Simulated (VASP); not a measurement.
# Zn (Fm-3m) in VASP: notebook, part 2 of 2

VASP 6.6.1. Earlier steps stand in the parts before.

### 4 Equation of state, PBE, 14.87 Å³/atom (volume scaled by 0.98)

INCAR reads:

```
  PREC = Accurate
  ENCUT = 520
  EDIFF = 1E-7
  ISMEAR = -1
  SIGMA = 0.05
  LREAL = F
  LASPH = T
  NELM = 100
  ALGO = Normal
  ISIF = 2
  LWAVE = F
  LCHARG = F
  GGA = PE
  NBANDS = 12
```

KPOINTS reads:

```
Automatic mesh
0
Gamma
  12 12 12
```

POSCAR reads:

```
Zn
1.0
    0.0000000000      1.9515891866      1.9515891866
    1.9515891866      0.0000000000      1.9515891866
    1.9515891866      1.9515891866      0.0000000000
Zn
1
Direct
    0.0000000000      0.0000000000      0.0000000000
```

On the command line:

```console
> cat potpaw_PBE.64/Zn/POTCAR > POTCAR
> mpirun -np 1 vasp_std > vasp.out
```

It took 11 s on 1 thread of Intel Xeon 6975P-C (Granite Rapids), shared host; peak memory 0.13 GiB.

It converged, with:

```yaml
Free_energy: -1.0757 eV
Pressure: 1.6 GPa
Band_gap_on_the_k_mesh: none (metal or under the smearing width)
```

### 5 Equation of state, PBE, 15.47 Å³/atom (volume scaled by 1.02)

INCAR reads:

```
PREC     = Accurate       # precision mode
ENCUT    = 520            # plane-wave cutoff, eV
EDIFF    = 1E-7           # SCF threshold, eV
ISMEAR   = -1             # smearing method
SIGMA    = 0.05           # smearing width, eV
LREAL    = False          # projectors in reciprocal space
LASPH    = True           # aspherical terms in the spheres
NELM     = 100            # most SCF steps
ALGO     = Normal         # electronic algorithm
ISIF     = 2              # what is computed and relaxed
LWAVE    = False          # write WAVECAR
LCHARG   = False          # write CHGCAR
GGA      = PE             # functional
NBANDS   = 12             # bands
```

KPOINTS is that of step 4.

POSCAR reads:

```
Zn
1.0
    0.0000000000      1.9777881408      1.9777881408
    1.9777881408      0.0000000000      1.9777881408
    1.9777881408      1.9777881408      0.0000000000
Zn
1
Direct
    0.0000000000      0.0000000000      0.0000000000
```

On the command line:

```console
> cat potpaw_PBE.64/Zn/POTCAR > POTCAR
> mpirun -np 1 vasp_std > vasp.out
```

It took 8.4 s on 1 thread of Intel Xeon 6975P-C (Granite Rapids), shared host; peak memory 0.13 GiB.

The run converged. Its results:

| Property | Result |
| --- | --- |
| Free energy | -1.0763 eV |
| Pressure | -1.1 GPa |
| Band gap on the k mesh | none (metal or under the smearing width) |

### 6 Equation of state, PBE, 15.78 Å³/atom (volume scaled by 1.04)

INCAR reads:

```
SYSTEM = Zn
ALGO = Normal ; EDIFF = 1E-7
ENCUT = 520 ; GGA = PE
ISIF = 2 ; ISMEAR = -1
LASPH = .TRUE. ; LCHARG = .FALSE.
LREAL = .FALSE. ; LWAVE = .FALSE.
NBANDS = 12 ; NELM = 80
PREC = Accurate ; SIGMA = 0.05
```

KPOINTS reads:

```
k-points
0
G
  12 12 12
  0 0 0
```

POSCAR reads:

```
Zn
1.0
    0.0000000000      1.9906312808      1.9906312808
    1.9906312808      0.0000000000      1.9906312808
    1.9906312808      1.9906312808      0.0000000000
Zn
1
Direct
    0.0000000000      0.0000000000      0.0000000000
```

Potentials or basis: VASP PAW PBE potentials, release 64 (Zn).

On the command line:

```console
> cat potpaw_PBE.64/Zn/POTCAR > POTCAR
> mpirun -np 1 vasp_std > vasp.out
```

It took 7.7 s on 1 thread of Intel Xeon 6975P-C (Granite Rapids), shared host; peak memory 0.13 GiB.

Results (log left out):

```
Free energy            : -1.0731 eV
Pressure               : -2.3 GPa
Band gap on the k mesh : none (metal or under the smearing width)
```

### 7 Equation of state, PBE, 16.08 Å³/atom (volume scaled by 1.06)

INCAR reads:

```
SYSTEM = Zn
PREC = Accurate ; ENCUT = 520
EDIFF = 1E-7 ; ISMEAR = -1
SIGMA = 0.05 ; LREAL = .FALSE.
LASPH = .TRUE. ; NELM = 100
ALGO = Normal ; ISIF = 2
LWAVE = .FALSE. ; LCHARG = .FALSE.
GGA = PE ; NBANDS = 12
```

KPOINTS reads:

```
Automatic mesh
0
G
  12 12 12
  0 0 0
```

POSCAR reads:

```
Zn
1.0
    0.0000000000      2.0033108028      2.0033108028
    2.0033108028      0.0000000000      2.0033108028
    2.0033108028      2.0033108028      0.0000000000
Zn
1
Direct
    0.0000000000      0.0000000000      0.0000000000
```

On the command line:

```console
> cat potpaw_PBE.64/Zn/POTCAR > POTCAR
> mpirun -np 1 vasp_std > vasp.out
```

Wall time 8.4 s (1 thread of Intel Xeon 6975P-C (Granite Rapids), shared host); peak memory 0.13 GiB.

It converged, with:

| Item | Value |
| --- | --- |
| Free energy | -1.0678 eV |
| Pressure | -3.2 GPa |
| Band gap on the k mesh | none (metal or under the smearing width) |

### 8 Equation of state, PBE

Potentials or basis: VASP PAW PBE potentials, release 64 (Zn).

This step only gathers the single runs of the series.

What came out:

| Item | Value |
| --- | --- |
| Equilibrium volume | 15.20 Å³/atom |
| Bulk modulus | 67 GPa |
| Pressure derivative of the bulk modulus | 5.3 |

Energy against volume, from the lowest point:
```csv
volume (Å³/atom),energy (meV/atom)
14.259,14.06
14.563,6.20
14.866,1.62
15.169,0.00
15.473,0.97
15.776,4.22
16.080,9.45
```

### 9 Equation of state, PBEsol, 14.26 Å³/atom (volume scaled by 0.94)

INCAR reads:

```
PREC = Accurate
ENCUT = 520
EDIFF = 1E-7
ISMEAR = -1
SIGMA = 0.05
LREAL = F
LASPH = T
NELM = 80
ALGO = Normal
ISIF = 2
LWAVE = F
LCHARG = F
GGA = PS
NBANDS = 12
```

KPOINTS reads:

```
regular mesh
0
Gamma
  12 12 12
```

POSCAR reads:

```
Zn
1.0
    0.0000000000      1.9246672763      1.9246672763
    1.9246672763      0.0000000000      1.9246672763
    1.9246672763      1.9246672763      0.0000000000
Zn
1
Direct
    0.0000000000      0.0000000000      0.0000000000
```

Potentials or basis: VASP PAW PBE potentials, release 64 (Zn).

On the command line:

```console
> cat potpaw_PBE.64/Zn/POTCAR > POTCAR
> mpirun -np 1 vasp_std > vasp.out
```

Run time: 7.3 s. Hardware: 1 thread of Intel Xeon 6975P-C (Granite Rapids), shared host; peak memory 0.12 GiB.

Results (log left out):

* Free energy: -1.5530 eV
* Pressure: -0.5 GPa
* Band gap on the k mesh: none (metal or under the smearing width)

Caveat: the PAW data sets were made with another functional, which shifts forces and pressure a little.

### 10 Equation of state, PBEsol, 14.56 Å³/atom (volume scaled by 0.96)

INCAR is that of step 9.

KPOINTS is that of step 9.

POSCAR reads:

```
Zn
1.0
    0.0000000000      1.9382217178      1.9382217178
    1.9382217178      0.0000000000      1.9382217178
    1.9382217178      1.9382217178      0.0000000000
Zn
1
Direct
    0.0000000000      0.0000000000      0.0000000000
```

On the command line:

```console
> cat potpaw_PBE.64/Zn/POTCAR > POTCAR
> mpirun -np 1 vasp_std > vasp.out
```

Wall time 6.8 s (1 thread of Intel Xeon 6975P-C (Granite Rapids), shared host); peak memory 0.12 GiB.

Results (log left out):

```
Free energy            : -1.5505 eV
Pressure               : -2.2 GPa
Band gap on the k mesh : none (metal or under the smearing width)
```

Caveat: the PAW data sets were made with another functional, which shifts forces and pressure a little.

### 11 Equation of state, PBEsol, 14.87 Å³/atom (volume scaled by 0.98)

INCAR is that of step 10.

KPOINTS is that of step 10.

POSCAR reads:

```
Zn
1.0
    0.0000000000      1.9515891866      1.9515891866
    1.9515891866      0.0000000000      1.9515891866
    1.9515891866      1.9515891866      0.0000000000
Zn
1
Direct
    0.0000000000      0.0000000000      0.0000000000
```

On the command line:

```console
> cat potpaw_PBE.64/Zn/POTCAR > POTCAR
> mpirun -np 1 vasp_std > vasp.out
```

Wall time 5.9 s (1 thread of Intel Xeon 6975P-C (Granite Rapids), shared host); peak memory 0.14 GiB.

Results (log left out):

- Free energy: -1.5450 eV
- Pressure: -3.6 GPa
- Band gap on the k mesh: none (metal or under the smearing width)

Caveat: the PAW data sets were made with another functional, which shifts forces and pressure a little.

### 12 Equation of state, PBEsol, 15.47 Å³/atom (volume scaled by 1.02)

INCAR is that of step 11.

KPOINTS is that of step 11.

POSCAR reads:

```
Zn
1.0
    0.0000000000      1.9777881408      1.9777881408
    1.9777881408      0.0000000000      1.9777881408
    1.9777881408      1.9777881408      0.0000000000
Zn
1
Direct
    0.0000000000      0.0000000000      0.0000000000
```

Potentials or basis: VASP PAW PBE potentials, release 64 (Zn).

On the command line:

```console
> cat potpaw_PBE.64/Zn/POTCAR > POTCAR
> mpirun -np 1 vasp_std > vasp.out
```

Wall time 8.1 s (1 thread of Intel Xeon 6975P-C (Granite Rapids), shared host); peak memory 0.14 GiB.

Results (log left out):

```yaml
Free_energy: -1.5268 eV
Pressure: -6.0 GPa
Band_gap_on_the_k_mesh: none (metal or under the smearing width)
```

Caveat: the PAW data sets were made with another functional, which shifts forces and pressure a little.

### 13 Equation of state, PBEsol, 15.78 Å³/atom (volume scaled by 1.04)

INCAR is that of step 12.

KPOINTS is that of step 12.

POSCAR reads:

```
Zn
1.0
    0.0000000000      1.9906312808      1.9906312808
    1.9906312808      0.0000000000      1.9906312808
    1.9906312808      1.9906312808      0.0000000000
Zn
1
Direct
    0.0000000000      0.0000000000      0.0000000000
```

On the command line:

```console
> cat potpaw_PBE.64/Zn/POTCAR > POTCAR
> mpirun -np 1 vasp_std > vasp.out
```

Run time: 8.3 s. Hardware: 1 thread of Intel Xeon 6975P-C (Granite Rapids), shared host; peak memory 0.14 GiB.

Results (log left out):

* Free energy: -1.5146 eV
* Pressure: -6.9 GPa
* Band gap on the k mesh: none (metal or under the smearing width)

Caveat: the PAW data sets were made with another functional, which shifts forces and pressure a little.

### 14 Equation of state, PBEsol, 16.08 Å³/atom (volume scaled by 1.06)

INCAR is that of step 13.

KPOINTS is that of step 13.

POSCAR reads:

```
Zn
1.0
    0.0000000000      2.0033108028      2.0033108028
    2.0033108028      0.0000000000      2.0033108028
    2.0033108028      2.0033108028      0.0000000000
Zn
1
Direct
    0.0000000000      0.0000000000      0.0000000000
```

On the command line:

```console
> cat potpaw_PBE.64/Zn/POTCAR > POTCAR
> mpirun -np 1 vasp_std > vasp.out
```

Wall time 7.3 s (1 thread of Intel Xeon 6975P-C (Granite Rapids), shared host); peak memory 0.13 GiB.

The run converged. Its results:

* Free energy: -1.5007 eV
* Pressure: -7.7 GPa
* Band gap on the k mesh: none (metal or under the smearing width)

Caveat: the PAW data sets were made with another functional, which shifts forces and pressure a little.

### 15 Equation of state, PBEsol

Potentials or basis: VASP PAW PBE potentials, release 64 (Zn).

This step only gathers the single runs of the series.

Results:

```
Equilibrium volume : 14.18 Å³/atom (rough: see the caveat)
Bulk modulus       : 86 GPa (rough)
```

Energy against volume, from the lowest point:
```tsv
volume (Å³/atom)	energy (meV/atom)
14.259	0.00
14.563	2.53
14.866	7.96
15.169	15.97
15.473	26.22
15.776	38.42
16.080	52.31
```

Caveat: the minimum lies near or beyond the end of the volumes run; the PAW data sets were made with another functional, which shifts forces and pressure a little.
